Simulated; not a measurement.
Input and command of a calculation (plane waves; scalar-relativistic PAW potentials unless the input names others):

```yaml
crystal:
  lattice:
    - [0.0, 3.1229145899, -3.1229145899]
    - [6.2458291798, 0.0, 0.0]
    - [-3.1229145899, -6.2458291798, -3.1229145899]
  atoms:
    - { symbol: Ba, position: [0.3333333333, 0.3333333333, 0.6666666667] }
    - { symbol: Ba, position: [0.6666666667, 0.6666666667, 0.3333333333] }
    - { symbol: Ba, position: [1.0, 1.0, 0.0] }
    - { symbol: F, position: [0.8333333333, 0.5833333333, 0.6666666667] }
    - { symbol: F, position: [0.1666666667, 0.9166666667, 0.3333333333] }
    - { symbol: F, position: [0.5, 0.25, 0.0] }
    - { symbol: F, position: [0.1666666667, 0.4166666667, 0.3333333333] }
    - { symbol: F, position: [0.5, 0.75, 0.0] }
    - { symbol: F, position: [0.8333333333, 0.0833333333, 0.6666666667] }
basis:
  ecutwfc: "80 eV"
kpoints:
  mp_grid: { grid: [6, 6, 6] }
hamiltonian:
  xc: pbe
scf:
  occupations: { method: gaussian, width: 0.02 }
  max_iter: 100
output:
  forces: true
  eigenvalues: true
  stress: true
relax:
  adjacent_minimum: "off"
  f_tol: 0.015
  max_steps: 60
  cell: { stress_tol: 0.15 }
```

```bash
dft run input.yaml --threads 2 --pin off --max-ram 5120MiB --backend cpu --events-out ev --progress --plain --runs-dir out
```

Abridged log:
```
Basis set: ecut = 80 eV, 315 PW (Γ), exchange–correlation on 30×40×48 points (8 copies of the dense FFT grid, shifted against one another)
Bands: 45, of which v1, the nominal top of the filled ones, is band 36 counted from 1 (35 counted from 0)
Symmetry: 24 space group operations
k-points: 46 of 216
SCF iter   1: F=—  HF=-22324.708700 eV  |F-HF|=—  |Δ(HF+E_count)|=         —  Δρ=7.85e-1  dr2=8.68e2  ethr=1.77e-3  ⟨swp⟩=8.9  Hψ=11164  notcnv=0
SCF iter   2: F=—  HF=-21899.633910 eV  |F-HF|=—  |Δ(HF+E_count)|=    4.25e2  Δρ=6.39e-2  dr2=6.20e0  ethr=1.77e-3  ⟨swp⟩=4.7  Hψ=9779  notcnv=0  defer=145
SCF iter   3: F=—  HF=-21899.193843 eV  |F-HF|=—  |Δ(HF+E_count)|=   4.40e-1  Δρ=2.53e-2  dr2=8.98e-1  ethr=1.77e-3  ⟨swp⟩=2.4  Hψ=4392  notcnv=0  defer=148
SCF iter   4: F=—  HF=-21899.204442 eV  |F-HF|=—  |Δ(HF+E_count)|=   1.06e-2  Δρ=3.56e-3  dr2=1.49e-2  ethr=1.25e-3  ⟨swp⟩=2.1  Hψ=3439  notcnv=0  defer=151
SCF iter   5: F=—  HF=-21899.202870 eV  |F-HF|=—  |Δ(HF+E_count)|=   1.57e-3  Δρ=4.40e-4  dr2=4.23e-4  ethr=2.06e-5  ⟨swp⟩=2.5  Hψ=3292  notcnv=0  defer=151
SCF iter   6: F=—  HF=-21899.202723 eV  |F-HF|=—  |Δ(HF+E_count)|=   1.47e-4  Δρ=8.19e-5  dr2=2.01e-5  ethr=5.88e-7  ⟨swp⟩=2.1  Hψ=2977  notcnv=0  defer=151
SCF iter   7: F=—  HF=-21899.204486 eV  |F-HF|=—  |Δ(HF+E_count)|=   1.76e-3  Δρ=2.95e-5  dr2=1.09e-6  ethr=2.79e-8  ⟨swp⟩=2.0  Hψ=3651  notcnv=0  defer=151
SCF iter   8: F=-21899.204487 eV  HF=-21899.204487 eV  |F-HF|=2.48e-8  |Δ(HF+E_count)|=   2.47e-7  Δρ=6.48e-6  dr2=4.53e-8  ethr=1.39e-10  ⟨swp⟩=10.9  Hψ=9348  notcnv=0
SCF 1 converged in 8 iterations: F = -21899.204487 eV  dr2 = 4.53e-8
relax step   1: F+E_penalty+E_count = -21899.20448663 eV  Δ(F+E_penalty+E_count) = +0.000e0 eV  max|allowed force component| = 1.305e-2 eV/Å  Δτ_max = 0.0000 Å  P = +13.083 GPa  Ω = 182.739 Å³  (8 SCF iters, dr2 threshold 1.00e-7 eV, accepted)
Crystal: 9 atoms, lattice volume = 209.702 Å³
Basis set: ecut = 80 eV, 345 PW (Γ), exchange–correlation on 30×40×48 points (8 copies of the dense FFT grid, shifted against one another)
Initial density: handed on by an earlier stage of this run
Initial wavefunctions: those handed on with the density
   ...
SCF iter   2: F=—  HF=-21903.162822 eV  |F-HF|=—  |Δ(HF+E_count)|=    1.43e0  Δρ=1.96e-2  dr2=9.07e-1  ethr=3.10e-3  ⟨swp⟩=2.2  Hψ=3052  notcnv=0  defer=16
SCF iter   3: F=—  HF=-21902.702162 eV  |F-HF|=—  |Δ(HF+E_count)|=   4.61e-1  Δρ=6.89e-4  dr2=2.31e-3  ethr=1.26e-3  ⟨swp⟩=2.0  Hψ=3034  notcnv=0  defer=129
SCF iter   4: F=—  HF=-21902.701168 eV  |F-HF|=—  |Δ(HF+E_count)|=   9.94e-4  Δρ=2.38e-4  dr2=1.88e-4  ethr=3.21e-6  ⟨swp⟩=2.0  Hψ=3720  notcnv=0  defer=134
SCF iter   5: F=—  HF=-21902.701103 eV  |F-HF|=—  |Δ(HF+E_count)|=   6.56e-5  Δρ=3.56e-5  dr2=8.04e-6  ethr=2.61e-7  ⟨swp⟩=2.0  Hψ=2724  notcnv=0  defer=134
SCF iter   6: F=—  HF=-21902.686962 eV  |F-HF|=—  |Δ(HF+E_count)|=   1.41e-2  Δρ=2.07e-5  dr2=8.09e-7  ethr=1.12e-8  ⟨swp⟩=2.0  Hψ=3592  notcnv=0  defer=134
SCF iter   7: F=—  HF=-21902.686961 eV  |F-HF|=—  |Δ(HF+E_count)|=   1.20e-6  Δρ=2.43e-6  dr2=2.29e-8  ethr=1.12e-9  ⟨swp⟩=2.0  Hψ=2779  notcnv=0  defer=134
SCF iter   8: F=—  HF=-21902.686961 eV  |F-HF|=—  |Δ(HF+E_count)|=   1.94e-8  Δρ=6.90e-7  dr2=1.06e-9  ethr=3.19e-11  ⟨swp⟩=2.1  Hψ=2394  notcnv=0  defer=134
SCF iter   9: F=-21902.686961 eV  HF=-21902.686961 eV  |F-HF|=1.09e-11  |Δ(HF+E_count)|=  3.06e-10  Δρ=1.15e-7  dr2=2.45e-11  ethr=1.13e-12  ⟨swp⟩=8.2  Hψ=6674  notcnv=0
SCF 60 converged in 9 iterations: F = -21902.686961 eV  dr2 = 2.45e-11
Step failed. What follows is not a result of the run: it is the report of the last solve that finished, which converged after 9 SCF iterations.
Free energy (F): -21902.686961 eV
Harris-Foulkes:  -21902.686961 eV  (|F-HF|=1.09e-11)
Internal energy: -21902.686961 eV  (E = F + TS)
E sigma→0 (E₀):  -21902.686961 eV
Fermi energy:    4.983891 eV
--- Forces (eV/Å), atoms counted from 1 ---
  atom   1  Ba     0.00000000     0.00000000     0.00000000
  atom   2  Ba     0.00000000     0.00000000     0.00000000
  atom   3  Ba     0.00000000     0.00000000     0.00000000
  atom   4  F      0.00437550     0.00000000     0.00000000
  atom   5  F      0.00437550     0.00000000     0.00000000
  atom   6  F      0.00437550     0.00000000     0.00000000
  atom   7  F     -0.00437550     0.00000000     0.00000000
  atom   8  F     -0.00437550     0.00000000     0.00000000
  atom   9  F     -0.00437550     0.00000000     0.00000000
--- Stress (GPa, compression-positive) ---
       -2.543752       0.000000       0.000000
        0.000000      -2.156407       0.080581
        0.000000       0.080581      -2.156407
  P = ⅓ Tr σ = -2.2855 GPa (-22.855 kbar)
End of that report.
this run last wrote the structure of step 60 to <dir>
Error: variable-cell relaxation did not converge after 60 `relax_step` rows, as none of its last 12 fresh-basis SCF(s) at a relaxed cell met both thresholds with a finite energy. The last misses `relax.cell.stress_tol`: largest allowed force component 4.38e-3 eV/Å (`relax.f_tol` 1.50e-2 eV/Å), stress off the target on the free part of the cell 2.54e0 GPa (`relax.cell.stress_tol` 1.50e-1 GPa), F+E_penalty+E_count -21902.68696112 eV. The closest is row 60, whose structure comes with this error. Larger ratio of force or stress to its threshold at each such SCF whose figures are numbers: 41.880, 4 ...
  cell:  # Å, volume = 248.4574 Å³
    - [0.0, 3.46937225, -3.46937225]
    - [6.89168011, 0.0, 0.0]
    - [-3.44584005, -6.93040864, -3.46103639]
  atoms:
    - { symbol: Ba, position: [0.33333333, 0.33333333, 0.66666666] }
    - { symbol: Ba, position: [0.66666666, 0.66666666, 0.33333333] }
    - { symbol: Ba, position: [1.0, 1.0, 0.0] }
    - { symbol: F, position: [0.83333333, 0.58326424, 0.66666666] }
    - { symbol: F, position: [0.16666666, 0.91659758, 0.33333333] }
    - { symbol: F, position: [0.5, 0.24993091, 0.0] }
    - { symbol: F, position: [0.16666666, 0.41673575, 0.33333333] }
    - { symbol: F, position: [0.5, 0.75006908, 0.0] }
    - { symbol: F, position: [0.83333333, 0.08340241, 0.66666666] }
```

Problem. What is wrong with this input?

Solution. The fault is a cutoff far too low (basis.ecutwfc: 420 → "80 eV", the first being the value of the sound run). Setting it back cures it. The log, from which this was withheld above, says: «Warning: basis.ecutwfc = 80 eV is below the records' recommended 420 eV, and the density's cutoff is lower with it unless basis.ecutrho_ratio is high enough to keep the records' density cutoff: compare with a run at a higher cutoff» The run stopped without converging. A reference run from the same start on usual settings converged, and the end of its own relaxation has pressure 0.02 GPa, largest force 0.000 eV/Å, gap on the mesh 6.73 eV.

It took 29 s on 2 threads of AMD EPYC 9R45 96-Core Processor (Zen 5), on a shared host, peak memory 0.4 GiB.